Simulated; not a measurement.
The system is Ta2CN.

```
Ta N C
1.0
     3.14677    0.00000    0.00000
     0.00000    3.14677    0.00000
     0.00000    0.00000    4.45770
Ta N C
2 1 1
Direct
  0.50000 0.50000 0.50000
  0.00000 0.00000 0.00000
  0.50000 0.50000 0.00000
  0.00000 0.00000 0.50000
```

The cell comes from a database or a generator and needn't be the stable form of this composition.

Base run:

| Item | Value |
| --- | --- |
| Program | unnamed code |
| Functional | PBEsol |
| Potentials or basis | all-electron LAPW, scalar-relativistic |
| Cutoff | 323 eV (chosen from the basis error) |
| Basis error allowed | 0.002 eV/atom |
| k mesh | 8 × 8 × 6 |
| Occupations | fermi-dirac, width 0.05 eV |
| Spin | no spin polarisation |

Its results: pressure -10.2 GPa.

Task: The run is repeated on the same cell with these changes: functional from PBEsol to LDA. What comes out?

Result: Pressure -16.3 GPa.

LDA binds more tightly than PBEsol, so the same cell stands under less pressure.

Wall time of the runs with 4 atoms in the input: PBEsol band structure, 35 s; LDA band structure, 37 s. They ran on 2 threads of AMD EPYC 7R43 (Zen 3). This isn't a like-for-like benchmark. The hosts were shared, and the program was a development build.
